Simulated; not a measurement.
# V on a Mo site in MoS2

Level of theory: DFT PBE, scalar-relativistic, plane waves, PAW. (420 eV cutoff, 2×2×2 k-mesh, shifted by half a step, Gaussian smearing of 0.01 eV, collinear spin)

Host crystal, relaxed:

```cif
data_structure
_symmetry_space_group_name_H-M 'P 1'
_symmetry_Int_Tables_number 1
_cell_length_a 7.6623
_cell_length_b 7.6623
_cell_length_c 7.6623
_cell_angle_alpha 23.993
_cell_angle_beta 23.993
_cell_angle_gamma 23.993
_cell_volume 65.35
loop_
_atom_site_label
_atom_site_type_symbol
_atom_site_fract_x
_atom_site_fract_y
_atom_site_fract_z
_atom_site_occupancy
Mo1 Mo 0.99978 0.99978 0.99978 1
S1 S 0.40313 0.40313 0.40313 1
S2 S 0.26309 0.26309 0.26309 1
```

Supercell of 39 atoms, rows in host cell vectors: 2 1 -2; -2 2 1; 1 -2 2. Atoms relax at the host's cell from a start displaced at random by 0.05 Å near the defect, so other minima may exist. The cell is small, so energies carry finite-size errors of tenths of an eV. The host's Kohn–Sham gap is 1.45 eV. Atoms are taken from and returned to the elements' standard states. Charged cells are corrected for image charges with the computed static dielectric tensor (mean 9.7) and aligned with the host's potential at far atoms (alignment terms reach 0.24 eV). No band-filling term is added, and the Fermi level counts from the host's valence band top.

Starting moments were lost in some runs.

Defect: V on a Mo site at (0.000, 0.000, 0.000) of the host cell.

**Question.** What is the formation energy of the neutral defect?

**Answer.** 0.27 eV.

**Question.** Does the neutral defect carry a moment, and how do its surroundings relax?

**Answer.** It changes the cell's moment by 1.00 μB. The nearest neighbours before are 6 S at 2.41 Å; after relaxation the atoms near the site are 6 S at 2.36 Å; the largest move is 0.05 Å.

**Question.** Charges +1, 0, -1 were computed. Which is stable where in the gap?

**Answer.** Among the charges computed the stable one is 0 at the valence band top, changing to -1 at 0.17 eV. In charge +1 the extra carrier would gain by moving to a band edge of the host, so it isn't bound in the gap. Levels between neighbouring charges: (+1/0) -0.34 eV, (0/-1) 0.17 eV.

Time and hardware: 7 of the runs behind this needed 3.3 s to 3.6 min of wall time each (median 65 s), on 1 to 10 threads of various AMD EPYC and Intel Xeon processors (where recorded). Among them: PBE single point, 65 s on 4 threads; PBE relaxation (3 runs), 3.4 to 3.6 min each on 4 threads. Launch command of the longest: `dft run input.yaml --threads 4 --pin off --max-ram 10240MiB --backend cpu --events-out ev --progress --plain --runs-dir out`. This isn't a like-for-like benchmark. Some machines were shared, and the program was a development build.
